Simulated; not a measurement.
# LiPb: changes ranked by their effect on the pressure

```yaml
crystal:
  lattice:
    - [3.52200, 0.00000, 0.00000]
    - [0.00000, 3.52200, 0.00000]
    - [0.00000, 0.00000, 3.52200]
  atoms:
    - { symbol: Li, position: [0.50000, 0.50000, 0.50000] }
    - { symbol: Pb, position: [0.00000, 0.00000, 0.00000] }
```

Atom numbers follow the list: Li1, Pb2.

The cell is COD entry 1522614, as deposited and not checked against the literature; nothing was relaxed. It is an old determination, and later ones may differ.

Theory: DFT, PBE, all-electron LAPW, scalar-relativistic.

Settings: a Γ-centred 10×10×10 k mesh, Fermi–Dirac smearing of 0.03 eV, basis error target 0.5 meV/atom, no spin polarisation.

Spin–orbit coupling is off unless a change turns it on.

In this reference run the pressure is 1.4 GPa (positive in compression). Each change below is made alone, on the same k mesh, with fractional coordinates held unless an atom is moved; x, y and z are the Cartesian axes.

Question: One change shifts the pressure by -3.4 GPa. Which?
A. volume scaled by 0.98
B. functional lda
C. functional r2scan
D. functional pbesol
E. spin-orbit coupling on
F. no relativity

Answer: B. The others give: functional pbesol, -1.8 GPa; functional r2scan, -0.9 GPa; no relativity, +1.2 GPa; spin-orbit coupling on, 0.0 GPa; volume scaled by 0.98, +0.8 GPa.

Cost: 7 timed runs behind this (inputs of 2 atoms) needed 8 to 94 s of wall time each (median 11 s), on one thread (processor not recorded). The program was a development build.
